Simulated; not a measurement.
Runs of the program on As. It takes space group Cmce (No. 64, orthorhombic). Conventional cell: a = 3.650 Å, b = 11.000 Å, c = 4.470 Å, α = 90.00°, β = 90.00°, γ = 90.00°. As (site symmetry m) has 3 As at 2.48 to 2.49 Å as nearest neighbours. This isn't the form of As at room conditions, which is rhombohedral.

| level | gap on the mesh (eV) | pressure (GPa) | largest force (eV/Å) |
| --- | --- | --- | --- |
| LDA | - | -1.9 | (c) |
| PBEsol | - | -0.3 | 0.11 |
| r2SCAN | (b) | 1.4 | 0.38 |
| PBE | (a) | 3.0 | 0.13 |

Alike in all rows: task band structure; potentials or basis all-electron LAPW, scalar-relativistic; no spin polarisation; cell as given; k mesh 8 × 8 × 6; cutoff (eV) 275; smearing fermi-dirac 0.05 eV; basis error allowed 0.002 eV/atom.

Estimate the missing entries.

(a) 0.08; (b) 0.19; (c) 0.19.

Caveats: the mesh misses the band edges, which the band path finds closer together (some runs).

A k mesh can miss the band edges, and the runs leave out spin-orbit coupling on As.

Time and hardware: 4 timed runs behind this (inputs of 4 atoms) took 1.8 min of wall time each, on 2 threads of Arm Neoverse N1. Of these: PBE band structure, 1.8 min; LDA band structure, 1.8 min. This isn't a like-for-like benchmark. The hosts were shared, and the program was a development build.
